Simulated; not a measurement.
# CaSi2: Boltzmann equation against the high-temperature formula, calculated with an electronic-structure code

Space group P-3m1 (No. 164), 3 atoms in the cell of the first input below: a = 3.868 Å, b = 3.868 Å, c = 4.829 Å, α = 90.00°, β = 90.00°, γ = 120.00°.

The structure is a measured one, not always of the ambient phase, relaxed without spin–orbit coupling to zero pressure (pressure 0.0 GPa with this functional, without spin–orbit coupling). Functional: PBEsol.

Input:

```yaml
crystal:
  lattice:
    - [3.8679484151, 0.0, 0.0]
    - [-1.9339742075, 3.349741588, 0.0]
    - [0.0, 0.0, 4.8292583935]
  atoms:
    - { symbol: Ca, position: [0.0, 0.0, 0.0] }
    - { symbol: Si, position: [0.3333333333, 0.6666666667, 0.4137642026] }
    - { symbol: Si, position: [0.6666666667, 0.3333333333, 0.5862357974] }
basis:
  ecutwfc: 420
  ecutrho_ratio: 4
kpoints:
  mp_grid: { grid: [10, 10, 8] }
hamiltonian:
  xc: pbesol
scf:
  occupations: { method: methfessel_paxton, width: 0.2 }
output: {}
phonons:
  supercell: [2, 2, 2]
  qpath:
    path:
      - [[0.0, 0.0, 0.0], [0.5, 0.0, 0.0], [0.33333333, 0.33333333, 0.0], [0.0, 0.0, 0.0], [0.0, 0.0, 0.5], [0.5, 0.0, 0.5], [0.33333333, 0.33333333, 0.5], [0.0, 0.0, 0.5]]
      - [[0.5, 0.0, 0.5], [0.5, 0.0, 0.0]]
      - [[0.33333333, 0.33333333, 0.5], [0.33333333, 0.33333333, 0.0]]
    npoints: 6
  electrical_resistivity: { mesh: [20, 20, 16], temperatures: [50, 100, 200, 300, 500] }
  superconductivity: { mesh: [20, 20, 16], eliashberg_equations: false }
```

```bash
dft run input.yaml --threads 8 --pin off --max-ram 15360MiB --backend cpu --events-out ev --progress --plain --runs-dir out
```

Time: 4.4 min on 8 threads of Arm Neoverse N1 (shared host), peak memory 3 GiB.

λ_tr,xx from the finest mesh down: 0.229, 0.224, 0.199. The next coarser mesh moves the resistivity at 300 K by 8 % along the axis that moves most.

The run gives λ_tr,xx = 0.229 and a Drude plasma energy ħω_p,xx = 3.74 eV.

Task: Estimate the resistivity along x at 300 K from the high-temperature formula.

Result: ħ/τ = 2π λ_tr k_B T = 0.0372 eV and ρ = 1/(ε0 ω_p² τ) = 19.77 μΩ cm. The Boltzmann solution gives 17.45 μΩ cm, so the estimate is 13 % high.

```tsv
T (K)	ρ_xx (μΩ cm)	ρ_zz (μΩ cm)	formula, xx	R_H, field along x (10⁻¹¹ m³/C)	R_H, field along z (10⁻¹¹ m³/C)
50	0.57	0.95	3.30	97.5	54.4*
100	3.16	5.43	6.59	51.6*	-17*
200	10.28	18.86	13.18	24.4*	-43.6
300	17.45	32.63	19.77	18.5*	-48.4
500	31.14	58.88	32.96	15.4*	-50.7
```

A star marks Hall coefficients that aren't converged: the next coarser mesh moves them by over a fifth (field along x at 300 K: 18.48 against 11.26). The sign of R_H depends on the direction of the field, so it shows no single kind of carrier. At 300 K the next coarser mesh moves R_H by up to 39 %.

At 50 K the solution is 0.17 times the linear formula, and at 500 K 0.94 times. The formula is meant for temperatures above the phonon energies and for bands that vary little within k_B T.

Caveats: not converged in the fine mesh; small supercell, couplings not converged in it.

The Boltzmann resistivity along x lies below the linear formula at every temperature listed and approaches it steadily on warming. The formula gives every phonon its classical population, whereas on cooling the higher-energy modes freeze out and the remaining long-wavelength phonons scatter mostly through small angles, which degrades current poorly. The near agreement at 500 K therefore supports the formula as a high-temperature limit, but not as an estimate at 50 K.

Resistivity is larger along z than along x throughout, as expected for buckled silicon layers bonded covalently in the plane and separated by calcium. Lower band velocities across the layers are the probable cause, though stronger scattering of that current could contribute. Formal electron transfer from calcium gives an electron-precise silicon network, so metallic conduction probably relies on overlapping bands with both electron and hole pockets. Their differing mobilities would make the Hall response a poor measure of carrier density. Defect scattering would add a residual resistivity, which matters most at 50 K in a comparison with real samples.
